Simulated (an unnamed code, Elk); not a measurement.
# Core levels of NdMg

```
CELL_PARAMETERS angstrom
3.86900 0.00000 0.00000
0.00000 3.86900 0.00000
0.00000 0.00000 3.86900
ATOMIC_POSITIONS crystal
Nd 0.50000 0.50000 0.50000
Mg 0.00000 0.00000 0.00000
```

Atom numbers follow the list: Nd1, Mg2.

The conventional cell has a = 3.869 Å, b = 3.869 Å, c = 3.869 Å, α = 90.00°, β = 90.00°, γ = 90.00°. Nd (atom 1) has 8 Mg at 3.35 Å as nearest neighbours. Around Mg (atom 2) lie 8 Nd at 3.35 Å.

The cell is COD entry 1537774, as deposited and not checked against the literature; nothing was relaxed.

Semilocal functionals without a Hubbard term describe localised f shells poorly; where the shell is localised, the real material differs.

Runs of this kind can end on a higher state of the open shell or of the magnetic order, so this needn't be the ground state of the method.

All numbers below come from DFT, PBE, all-electron APW+lo, Dirac cores, scalar-relativistic bands (Elk 11.2.3 with local patches).

Settings: a Γ-centred 9×9×9 k mesh, Fermi–Dirac smearing of 0.0544 eV, R·Kmax = 8 on the mean sphere radius, lmax = 10, spin-polarised from start moments Nd1 up, ending with a cell moment of 4.10 μB; Elk's stock basis has no local orbital for empty d or f shells, so empty levels can lie too high; the unnamed code's LAPW agrees with Elk's plain run of this crystal in finding no gap and within 0.2 μB a magnetic atom in the moment (where the two part, Elk's levels and gaps are left out).

Levels are Kohn–Sham eigenvalues in eV below the Fermi level. Cores are solved by the Dirac equation on point nuclei, without Breit or QED terms; the bands are scalar-relativistic. These are initial-state values: measured binding energies are usually larger (except deep s levels of the heaviest atoms), while splittings and shifts carry over better.

Nd1 (sphere radius 2.80 bohr, 57.90 e inside): 1s 43361.0, 2s 7008.3, 2p1/2 6629.7, 2p3/2 6109.6, 3s 1519.14, 3p1/2 1357.56, 3p3/2 1253.75, 3d3/2 972.54, 3d5/2 950.11, 4s 300.33, 4p1/2 239.32, 4p3/2 216.74, 4d3/2 116.47, 4d5/2 112.47

Task: List the core levels of Mg2.

Result: 1s 1255.00.

Task: What are the spin–orbit splittings of the core shells of Nd1?

Result: 2p 520.1 eV, 3p 103.8 eV, 3d 22.4 eV, 4p 22.6 eV, 4d 4.0 eV.

Wall-clock with 2 atoms in the input: unnamed code, 13 min, on one thread (processor not recorded). The unnamed code was a development build.
